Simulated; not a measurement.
**Ca2Bi: strain energy, fitted**

Ca2Bi, I4/mmm, a = 4.783 Å, c = 16.821 Å. The structure is a COD entry; whether it is the stable form wasn't checked. The program: PBEsol, PAW, 420 eV, Γ-centred 8×8×2 mesh on 12 atoms, Gaussian smearing 0.10 eV; no spin polarisation. Series: strain along c alone, the other axes held, atoms relaxed; x is the strain in per cent. y is the free energy over the unstrained cell, V0 = 32.068 Å³/atom.

```
x (%) y (meV/atom)
 -3.0             ?
 -2.0          3.61
 -1.0          0.88
  0.0          0.00
  1.0          0.87
  2.0          3.35
  3.0          7.34
```

Task: Fit y = c2 x² + c3 x³ to the other rows, turn c2 into a modulus, and predict the missing energy.

Result: Least squares on the rows shown. y = 0.8686 x² − 0.01743 x³. In eV per unit strain² c2 is 8.686; this is C33 with relaxed ions (E = ½ C33 V0 ε²): 2 × 8.686 × 160.2 / (32.068) = 87 GPa. At x = -3.0 the fit asked for gives 8.29 meV/atom. The run gave 8.32 meV/atom, so the fit is 0.03 meV/atom too low, a small miss on the scale of the series.

Spin–orbit coupling is left out, which can shift energies with elements as heavy as these.

Wall time of the runs with 12 atoms in the input, where recorded: PBEsol single point, 47 s; PBEsol relaxation (6 runs), 89 s to 2.3 min each. They ran on one thread of Arm Neoverse V2. Each time covers all that its run computed. The hosts were shared, so the times are rough. The program was a development build.
